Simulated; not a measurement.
TiAs:

```
CELL_PARAMETERS angstrom
3.68019 0.00000 0.00000
-1.84009 3.18714 0.00000
0.00000 0.00000 6.02367
ATOMIC_POSITIONS crystal
As 0.33333 0.66667 0.25000
As 0.66667 0.33333 0.75000
Ti 0.00000 0.00000 0.00000
Ti 0.00000 0.00000 0.50000
```

The cell is a database's computed one.

Base run:

```yaml
Program: an electronic-structure code
Functional: LDA
Potentials_or_basis: built-in PAW
Cutoff: "420 eV (not typed: the program's choice for these potentials)"
k_mesh: 8 × 8 × 5
Occupations: fermi-dirac, width 0.05 eV
Spin: no spin polarisation
```

Its results: band gap on the k mesh none (metal or under the smearing width); pressure -6.8 GPa.

Problem. The run is repeated on the same cell with these changes: functional from LDA to r2SCAN; cutoff from 420 eV (not typed: the program's choice for these potentials) to 500 eV (not typed: the program's choice for these potentials). What comes out?

Solution. Band gap on the k mesh none (metal or under the smearing width); pressure -0.1 GPa.

Caveats: the PAW data sets come from PBE, with cores solved anew for the run's functional, which leaves a small shift of forces and pressure.

Wall-clock times with 4 atoms in the input: LDA band structure, 11 s on one thread of Intel Xeon at 2.3 GHz; r2SCAN band structure, 13 s on 2 threads of Arm Neoverse V1. The times give a sense of scale, and aren't a controlled comparison. The hosts were shared, so the times are rough. The program was a development build.
